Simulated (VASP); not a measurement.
# CuI in VASP: convergence with empty bands

CuI:

```
I Cu
1.0
     0.00000    2.86209    2.86209
     2.86209    0.00000    2.86209
     2.86209    2.86209    0.00000
I Cu
1 1
Direct
  0.49868 0.50083 0.49661
  0.00125 0.00310 0.00113
```

The cell comes from a database or a generator and needn't be the stable form of this composition.

The cell isn't the ideal one: atoms moved at random, drawn with an rms of 0.02 Å.

| Quantity | Value |
| --- | --- |
| Program | VASP 6.6.1 |
| Task | single point |
| Functional | LDA |
| Potentials or basis | VASP PAW LDA potentials, release 64 (I, Cu) |
| Cutoff | 520 eV |
| k mesh | 6 × 6 × 6 |
| Occupations | gaussian, width 0.02 eV |
| Spin | no spin polarisation |

These are the settings of the first run; the series varies empty bands, with any setting tied to it.

Hardware: 1 thread of Intel(R) Xeon(R) Platinum 8259CL CPU @ 2.50GHz (Skylake/Cascade Lake) (shared host).

| empty bands | energy less the tightest run, at zero smearing (meV/atom) | pressure (GPa) | SCF cycles | CPU time (s) | peak memory (GiB) |
| --- | --- | --- | --- | --- | --- |
| 1 | 0.00 | -5.13 | 13 | 47 | 0.2 |
| 2 | 0.00 | -5.33 | 14 | 59 | 0.2 |
| 3 | 0.00 | -5.32 | 14 | 69 | 0.2 |
| 4 | 0.00 | -5.33 | 14 | 73 | 0.2 |
| 6 | 0.00 | -5.00 | 12 | 68 | 0.21 |
| 10 | 0.00 | -5.09 | 12 | 95 | 0.22 |
| 16 | 0.00 | -5.23 | 12 | 120 | 0.23 |

Against the tightest run, the energy stays within 1 meV/atom from 1 on. Not settled before the last step: the pressure (to 0.1 GPa). The tightest run that finished is the yardstick and may itself not be fully converged.

Caveat, for the tightest run too: the run has no spin polarisation. The run has no spin-orbit coupling, so splittings on I are missing.
